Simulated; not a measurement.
**In2Au: pressure against volume**

In2Au, Fm-3m, a = 6.695 Å. The structure is a COD entry; whether it is the stable form wasn't checked. The program: PBE, PAW, 420 eV, Γ-centred 12×12×12 mesh on 3 atoms, Gaussian smearing 0.10 eV; no spin polarisation. Symmetry fixes shape and atoms, so the cell is only scaled; pressure is positive in compression.

| V (Å³/atom) | P (GPa) |
| --- | --- |
| 22.004 | ? |
| 22.754 | 6.31 |
| 23.504 | 3.77 |
| 24.254 | 1.76 |
| 25.004 | 0.02 |
| 25.754 | -1.45 |
| 26.504 | -2.65 |
| 27.505 | -3.87 |

Question: Take V0 = 25.004 Å³/atom, count pressures from its P0 = 0.02 GPa, fit the third-order Birch–Murnaghan form to the other rows, and predict the missing pressure.

Answer: With the Eulerian strain f = ½[(V0/V)^(2/3) − 1] and y = (P − P0)/[3f(1 + 2f)^(5/2)], the form is the line y = B0 + 1.5 B0 (B0′ − 4) f. Rows (f, y): 0.03244, 55.2; 0.02105, 53.6; 0.01026, 53.7; -0.00975, 52.8; -0.01905, 51.5; -0.03079, 49.4. Means f = 0.0006933, y = 52.700; Σ(Δf)² = 0.003004, ΣΔfΔy = 0.2338; the slope is their ratio. y = 52.65 + 77.83 f GPa, so B0 = 52.6 GPa and B0′ = 4 + 2 × (77.83)/(3 × 52.65) = 4.99. At V = 22.004, f = 0.04447, y = 56.11 and P = 9.28 GPa. The run gave 9.53 GPa, so the fit is 0.25 GPa too low, 1.9 % of the span of the series, against an rms of 0.04 GPa on the fitted rows. The row lies outside the fitted range. A fourth-order term fitted to the same rows gives P = 9.05 GPa at this row's volume (the line 9.28, the run 9.53), no gain.

Spin–orbit coupling is left out, which can shift energies with elements as heavy as these.

Wall times with 3 atoms in the input, where recorded: PBE single point (7 runs), 3.2 to 4.2 s each on one thread (processor not recorded); PBE cell relaxation, 9 s on 2 threads of Arm Neoverse V2. Launch command of the longest: `dft run input.yaml --threads 2 --pin off --max-ram 5120MiB --backend cpu --events-out ev --progress --plain --runs-dir out`. Each time covers all that its run computed. Some hosts were shared, and the program was a development build.
